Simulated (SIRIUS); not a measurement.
# CrBr2 (C2/m) in SIRIUS: reference runs

Aim: a first look at CrBr2 with PBEsol, on the cell as given.

All numbers are computed with SIRIUS 7.12.0; they aren't measurements. Logs are shortened: lines on timing, memory, paths and dates and some standing lists are left out, and cuts for length are marked. The log counts tension as positive stress, the text compression.

## (1) The structure

It takes space group C2/m (No. 12, monoclinic). Conventional cell: a = 7.489 Å, b = 3.662 Å, c = 6.507 Å, α = 90.00°, β = 96.41°, γ = 90.00°. Around Br (site symmetry m) lie 2 Cr at 2.55 Å. Cr (site symmetry 2/m) is surrounded by 4 Br at 2.55 Å.

The cell is a database's computed one.

## (2) Single point, PBEsol, collinear spin, ferromagnetic start

sirius.json reads:

```json
{
  "control": {
    "processing_unit": "cpu",
    "std_evp_solver_name": "lapack",
    "gen_evp_solver_name": "lapack",
    "verbosity": 2,
    "print_forces": true,
    "ortho_rf": true,
    "use_second_variation": true,
    "rmt_max": 3.0,
    "num_bands_to_print": 24,
    "save_wf": true
  },
  "parameters": {
    "electronic_structure_method": "full_potential_lapwlo",
    "xc_functionals": ["XC_GGA_X_PBE_SOL", "XC_GGA_C_PBE_SOL"],
    "core_relativity": "dirac",
    "valence_relativity": "iora",
    "num_fv_states": 42,
    "smearing": "fermi_dirac",
    "smearing_width": 0.0018374661,
    "pw_cutoff": 20,
    "gk_cutoff": 3.79,
    "lmax_apw": 10,
    "lmax_rho": 8,
    "lmax_pot": 8,
    "num_mag_dims": 1,
    "auto_rmt": 0,
    "ngridk": [8, 8, 4],
    "shiftk": [0, 0, 0],
    "num_dft_iter": 80,
    "energy_tol": 1e-07,
    "density_tol": 1e-05,
    "use_symmetry": true
  },
  "settings": {"tol_ne": 1e-10},
  "iterative_solver": {"type": "exact"},
  "mixer": {"type": "anderson", "beta": 0.4, "max_history": 8},
  "unit_cell": {
    "lattice_vectors": [[7.0763988374, -3.4601924691, 0.0], [7.0763988374, 3.4601924691, 0.0], [-1.3735417645, 0.0, 12.2188670766]],
    "atom_types": ["Br", "Cr"],
    "atom_files": {"Br": "Br.json", "Cr": "Cr.json"},
    "atoms": {
      "Br": [[0.354226, 0.354226, 0.766772, 0.0, 0.0, 0.0], [0.645774, 0.645774, 0.233228, 0.0, 0.0, 0.0]],
      "Cr": [[0.0, 0.0, 0.0, 0.0, 0.0, 3.0]]
    }
  }
}
```

Br.json reads:

```json
{
  "name": "bromine",
  "symbol": "Br",
  "number": 35,
  "mass": 79.904,
  "rmin": 1e-06,
  "rmt": 2.32,
  "nrmt": 800,
  "rinf": 12.55,
  "core": "1s2s2p3s",
  "valence": [
    {"basis": [{"enu": -0.12, "dme": 0, "n": 0, "auto": 0}, {"enu": -0.12, "dme": 1, "n": 0, "auto": 0}]},
    {"l": 0, "n": 1, "basis": [{"enu": -0.1955, "dme": 0, "n": 0, "auto": 0}]},
    {"l": 1, "n": 2, "basis": [{"enu": -0.02, "dme": 0, "n": 0, "auto": 0}]},
    {"l": 2, "n": 3, "basis": [{"enu": -0.02, "dme": 0, "n": 0, "auto": 0}]},
    {"l": 3, "n": 4, "basis": [{"enu": -0.02, "dme": 0, "n": 0, "auto": 0}]}
  ],
  "lo": [
    {
      "l": 0,
      "basis": [{"enu": -0.1955, "dme": 0, "n": 0, "auto": 0}, {"enu": -0.1955, "dme": 1, "n": 0, "auto": 0}]
    },
    {
      "l": 0,
      "basis": [{"enu": -0.1955, "dme": 1, "n": 0, "auto": 0}, {"enu": -0.1955, "dme": 2, "n": 0, "auto": 0}]
    },
    {
      "l": 0,
      "basis": [{"enu": -0.1955, "dme": 0, "n": 0, "auto": 0}, {"enu": 2.034, "dme": 0, "n": 0, "auto": 0}]
    },
    {"l": 1, "basis": [{"enu": -0.02, "dme": 0, "n": 0, "auto": 0}, {"enu": -0.02, "dme": 1, "n": 0, "auto": 0}]},
    {"l": 1, "basis": [{"enu": -0.02, "dme": 1, "n": 0, "auto": 0}, {"enu": -0.02, "dme": 2, "n": 0, "auto": 0}]},
    {
      "l": 1,
      "basis": [{"enu": -6.0836, "dme": 0, "n": 3, "auto": 1}, {"enu": -6.0836, "dme": 1, "n": 3, "auto": 1}]
    },
    {
      "l": 1,
      "basis": [{"enu": -0.02, "dme": 0, "n": 0, "auto": 0}, {"enu": 2.5439, "dme": 0, "n": 0, "auto": 0}]
    },
    {"l": 2, "basis": [{"enu": -0.02, "dme": 0, "n": 0, "auto": 0}, {"enu": -0.02, "dme": 1, "n": 0, "auto": 0}]},
    {
      "l": 2,
      "basis": [{"enu": -2.1902, "dme": 0, "n": 3, "auto": 1}, {"enu": -2.1902, "dme": 1, "n": 3, "auto": 1}]
    },
    {
      "l": 2,
      "basis": [{"enu": -2.1902, "dme": 1, "n": 3, "auto": 1}, {"enu": -0.02, "dme": 0, "n": 0, "auto": 0}]
    },
    {
      "l": 2,
      "basis": [{"enu": -0.02, "dme": 0, "n": 0, "auto": 0}, {"enu": 3.8444, "dme": 0, "n": 0, "auto": 0}]
    },
    {"l": 3, "basis": [{"enu": -0.02, "dme": 0, "n": 0, "auto": 0}, {"enu": -0.02, "dme": 1, "n": 0, "auto": 0}]},
    {
      "l": 3,
      "basis": [{"enu": -0.02, "dme": 0, "n": 0, "auto": 0}, {"enu": 3.2128, "dme": 0, "n": 0, "auto": 0}]
    }
  ],
  "free_atom": [... radial grid and density of the free atom, the start of the SCF ...]
}
```

Cr.json reads:

```json
{
  "name": "chromium",
  "symbol": "Cr",
  "number": 24,
  "mass": 51.9961,
  "rmin": 1e-06,
  "rmt": 2.32,
  "nrmt": 800,
  "rinf": 17.91,
  "core": "1s2s2p",
  "valence": [
    {"basis": [{"enu": -0.12, "dme": 0, "n": 0, "auto": 0}, {"enu": -0.12, "dme": 1, "n": 0, "auto": 0}]},
    {"l": 0, "n": 1, "basis": [{"enu": -0.02, "dme": 0, "n": 0, "auto": 0}]},
    {"l": 1, "n": 2, "basis": [{"enu": -0.02, "dme": 0, "n": 0, "auto": 0}]},
    {"l": 2, "n": 3, "basis": [{"enu": -0.02, "dme": 0, "n": 0, "auto": 0}]},
    {"l": 3, "n": 4, "basis": [{"enu": -0.02, "dme": 0, "n": 0, "auto": 0}]}
  ],
  "lo": [
    {"l": 0, "basis": [{"enu": -0.02, "dme": 0, "n": 0, "auto": 0}, {"enu": -0.02, "dme": 1, "n": 0, "auto": 0}]},
    {
      "l": 0,
      "basis": [{"enu": -2.6026, "dme": 0, "n": 3, "auto": 1}, {"enu": -2.6026, "dme": 1, "n": 3, "auto": 1}]
    },
    {
      "l": 0,
      "basis": [{"enu": -2.6026, "dme": 1, "n": 3, "auto": 1}, {"enu": -0.02, "dme": 0, "n": 0, "auto": 0}]
    },
    {
      "l": 0,
      "basis": [{"enu": -0.02, "dme": 0, "n": 0, "auto": 0}, {"enu": 2.9527, "dme": 0, "n": 0, "auto": 0}]
    },
    {"l": 1, "basis": [{"enu": -0.02, "dme": 0, "n": 0, "auto": 0}, {"enu": -0.02, "dme": 1, "n": 0, "auto": 0}]},
    {
      "l": 1,
      "basis": [{"enu": -1.5696, "dme": 0, "n": 3, "auto": 1}, {"enu": -1.5696, "dme": 1, "n": 3, "auto": 1}]
    },
    {
      "l": 1,
      "basis": [{"enu": -1.5696, "dme": 1, "n": 3, "auto": 1}, {"enu": -0.02, "dme": 0, "n": 0, "auto": 0}]
    },
    {
      "l": 1,
      "basis": [{"enu": -0.02, "dme": 0, "n": 0, "auto": 0}, {"enu": 3.3985, "dme": 0, "n": 0, "auto": 0}]
    },
    {"l": 2, "basis": [{"enu": -0.02, "dme": 0, "n": 0, "auto": 0}, {"enu": -0.02, "dme": 1, "n": 0, "auto": 0}]},
    {"l": 2, "basis": [{"enu": -0.02, "dme": 1, "n": 0, "auto": 0}, {"enu": -0.02, "dme": 2, "n": 0, "auto": 0}]},
    {
      "l": 2,
      "basis": [{"enu": -0.02, "dme": 0, "n": 0, "auto": 0}, {"enu": 2.8783, "dme": 0, "n": 0, "auto": 0}]
    },
    {"l": 3, "basis": [{"enu": -0.02, "dme": 0, "n": 0, "auto": 0}, {"enu": -0.02, "dme": 1, "n": 0, "auto": 0}]},
    {
      "l": 3,
      "basis": [{"enu": -0.02, "dme": 0, "n": 0, "auto": 0}, {"enu": 3.2128, "dme": 0, "n": 0, "auto": 0}]
    }
  ],
  "free_atom": [... radial grid and density of the free atom, the start of the SCF ...]
}
```

sirius_start.json reads:

```json
{
  "control": {
    "processing_unit": "cpu",
    "std_evp_solver_name": "lapack",
    "gen_evp_solver_name": "lapack",
    "verbosity": 1,
    "print_forces": false,
    "ortho_rf": true,
    "use_second_variation": true,
    "rmt_max": 3.0,
    "num_bands_to_print": 24,
    "save_wf": false
  },
  "parameters": {
    "electronic_structure_method": "full_potential_lapwlo",
    "xc_functionals": ["XC_LDA_X", "XC_LDA_C_PW"],
    "core_relativity": "dirac",
    "valence_relativity": "iora",
    "num_fv_states": 42,
    "smearing": "fermi_dirac",
    "smearing_width": 0.0055123983,
    "pw_cutoff": 20,
    "gk_cutoff": 3.03,
    "lmax_apw": 10,
    "lmax_rho": 8,
    "lmax_pot": 8,
    "num_mag_dims": 1,
    "auto_rmt": 0,
    "ngridk": [3, 3, 2],
    "shiftk": [0, 0, 0],
    "num_dft_iter": 30,
    "energy_tol": 0.01,
    "density_tol": 0.05,
    "use_symmetry": true
  },
  "settings": {"tol_ne": 1e-10},
  "iterative_solver": {"type": "exact"},
  "mixer": {"type": "anderson", "beta": 0.4, "max_history": 8},
  "unit_cell": {
    "lattice_vectors": [[7.0763988374, -3.4601924691, 0.0], [7.0763988374, 3.4601924691, 0.0], [-1.3735417645, 0.0, 12.2188670766]],
    "atom_types": ["Br", "Cr"],
    "atom_files": {"Br": "Br.json", "Cr": "Cr.json"},
    "atoms": {
      "Br": [[0.354226, 0.354226, 0.766772, 0.0, 0.0, 0.0], [0.645774, 0.645774, 0.233228, 0.0, 0.0, 0.0]],
      "Cr": [[0.0, 0.0, 0.0, 0.0, 0.0, 3.0]]
    }
  }
}
```

Potentials or basis: all-electron FP-LAPW, apw+lo standard.

On the command line:

```
> OMP_NUM_THREADS=1 sirius.scf --input=sirius_start.json --output=start.json
> OMP_NUM_THREADS=1 sirius.scf --input=sirius.json --output=output.json --task=1
```

Log:

```text
[info] SIRIUS version : 7.12.0
[info] number of MPI ranks           : 1
[info] MPI grid                      : 1 1
[info] maximum number of OMP threads : 1
[fft] FFT context for density and potential
[fft] =====================================
[fft]   plane wave cutoff                     : 20
[fft]   grid size                             : 54 54 81   total : 236196
[fft]   grid limits                           : -26 27   -26 27   -40 40
[fft]   number of G-vectors within the cutoff : 80727
[fft]   number of G-shells                    : 20876
[fft] FFT context for coarse grid
[fft] =====================================
[fft]   plane wave cutoff                     : 7.58
[fft]   grid size                             : 24 24 32   total : 18432
[fft]   grid limits                           : -11 12   -11 12   -15 16
[fft]   number of G-vectors within the cutoff : 4425
[fft]   number of G-shells                    : 1207
[unit cell] lattice vectors
[unit cell]   a1 :       7.0763988374     -3.4601924691      0.0000000000
[unit cell]   a2 :       7.0763988374      3.4601924691      0.0000000000
[unit cell]   a3 :      -1.3735417645      0.0000000000     12.2188670766
[unit cell] reciprocal lattice vectors
[unit cell]   b1 :       0.4439535879     -0.9079242504      0.0499055101
[unit cell]   b2 :       0.4439535879      0.9079242504      0.0499055101
[unit cell]   b3 :      -0.0000000000      0.0000000000      0.5142199574
[unit cell] unit cell volume :       598.37507519 [a.u.^3]
[unit cell] 1/sqrt(omega)    :         0.04088022
[unit cell] MT volume        :       156.91838101 (26.22%)
[unit cell] IT volume        :       441.45669418 (73.78%)
[unit cell] number of atom types : 2
[unit cell] type id : 0 symbol : Br mt_radius :   2.320000 num_atoms : 2
[unit cell] type id : 1 symbol : Cr mt_radius :   2.320000 num_atoms : 1
[unit cell] total number of atoms : 3
[unit cell] number of symmetry classes : 2
[unit cell] atom id  type id  class id             position                      vector_field
[unit cell] ------------------------------------------------------------------------------------------
[unit cell]      0        0        0      0.35423   0.35423   0.76677      0.00000   0.00000   0.00000
[unit cell]      1        0        0      0.64577   0.64577   0.23323      0.00000   0.00000   0.00000
[unit cell]      2        1        1      0.00000   0.00000   0.00000      0.00000   0.00000   3.00000
[unit cell] atom id         position (Cartesian, a.u.)
[... 442 lines left out ...]
[generate_core_charge_density] atom class : 1
[... 45 lines left out ...]
[find] valence_eval_sum               :    -132.22224384
[find] core_eval_sum                  :   -3514.17616350
[find] kinetic energy                 :    6401.08524481
[find] enuc                           :   -7558.30355419
[find] <rho|V^{XC}>                   :    -299.89762780
[find] <rho|E^{XC}>                   :    -228.83202490
[find] <mag|B^{XC}>                   :      -0.25631731
[find] <rho|V^{H}>                    :   -9747.32970704
[find] smearing (-TS)                 :      -0.00002016
[find] SCF correction                 :       0.00000253
[find] Total energy                   :   -6259.71518527 (Ha),  -12519.43037054 (Ry)
[find] Free energy (E-TS)             :   -6259.71520543 (Ha),  -12519.43041085 (Ry)
[find] band gap (eV)                  :       0.41740786
[find] Efermi                         :       0.09600844
[find] iteration : 10, RMS (target) : 1.8727e-06 (1.0000e-05) , energy difference (target) : 5.6701e-08 (1.0000e-07)
[find] converged after 11 SCF iterations!
Warning in function "check_num_electrons" at src/density/density.cpp:1179
wrong number of electrons
  obtained value : 94
  target value : 94
  difference : 1.96257e-05
  total core leakage : 4.0493e-06
    atom class : 0, core leakage : 2.02462e-06
    atom class : 1, core leakage : 5.49158e-11
[find] Charges and magnetic moments
[find] --------------------------------------------------------------------------------
[find] atom      charge    core leakage                 moment                |moment|
[find] --------------------------------------------------------------------------------
[find]    0   33.270316    2.024622e-06  [  0.00000,   0.00000,  -0.01147]    0.011467
[find]    1   33.270316    2.024622e-06  [  0.00000,   0.00000,  -0.01147]    0.011467
[find]    2   22.349059    5.491579e-11  [  0.00000,   0.00000,   3.56229]    3.562287
[find] total core leakage    : 4.04929985e-06
[find] interstitial charge   : 5.110289
[find] interstitial moment   : [  0.00000,   0.00000,   0.46063], magnitude : 0.460626
[find] total charge          : 93.999980
[find] total moment          : [  0.00000,   0.00000,   3.99998], magnitude : 3.999979
[find] Energy
[find] --------------------------------------------------------------------------------
[find] valence_eval_sum               :    -132.22224384
[find] core_eval_sum                  :   -3514.17616350
[find] kinetic energy                 :    6401.08524481
[find] enuc                           :   -7558.30355419
[find] <rho|V^{XC}>                   :    -299.89762780
[find] <rho|E^{XC}>                   :    -228.83202490
[find] <mag|B^{XC}>                   :      -0.25631731
[find] <rho|V^{H}>                    :   -9747.32970704
[find] smearing (-TS)                 :      -0.00002016
[find] SCF correction                 :       0.00000253
[find] Total energy                   :   -6259.71518527 (Ha),  -12519.43037054 (Ry)
[find] Free energy (E-TS)             :   -6259.71520543 (Ha),  -12519.43041085 (Ry)
[find] band gap (eV)                  :       0.41740786
[find] Efermi                         :       0.09600844
[ground_state]
[ground_state] ==== total Forces in Ha/bohr =====
[ground_state] atom:    0, force:       0.0035397     -0.0000000      0.0086317
[ground_state] atom:    1, force:      -0.0035397      0.0000000     -0.0086317
[ground_state] atom:    2, force:       0.0000000      0.0000000      0.0000000
[ground_state] ==== contribution from density =====
[ground_state] atom:    0, force:       0.0805906     -0.0000000      0.2109811
[ground_state] atom:    1, force:      -0.0805906      0.0000000     -0.2109811
[ground_state] atom:    2, force:       0.0000000      0.0000000      0.0000000
[ground_state] ==== contribution from Hartree potential =====
[ground_state] atom:    0, force:      -0.1416931      0.0000000     -0.3514293
[ground_state] atom:    1, force:       0.1416931      0.0000000      0.3514293
[ground_state] atom:    2, force:       0.0000000      0.0000000      0.0000000
[ground_state] ==== contribution from IBS =====
[ground_state] atom:    0, force:       0.0646422      0.0000000      0.1490798
[ground_state] atom:    1, force:      -0.0646422      0.0000000     -0.1490798
[ground_state] atom:    2, force:       0.0000000      0.0000000      0.0000000
```

It took 19 min on 1 thread of Intel Xeon at 2.50GHz (Skylake/Cascade Lake), shared host; peak memory 1.4 GiB.

Results:

```yaml
Free_energy: -170335.5282 eV
Largest_force: 0.480 eV/Å
Band_gap_on_the_k_mesh: 0.42 eV, indirect (least direct gap 0.62 eV)
Net_moment: 4.00 μB per cell
Site_moments: Br -0.01; Cr +3.56 μB
All_electrons_inside_the_program's_atomic_spheres: Br 33.27; Cr 22.35 (radii Br 2.32, Cr 2.32 bohr)
```

Forces in eV/Å, atoms in the order of the input:
```
Br   0.182  0.000  0.444
Br  -0.182  0.000 -0.444
Cr   0.000  0.000  0.000
```
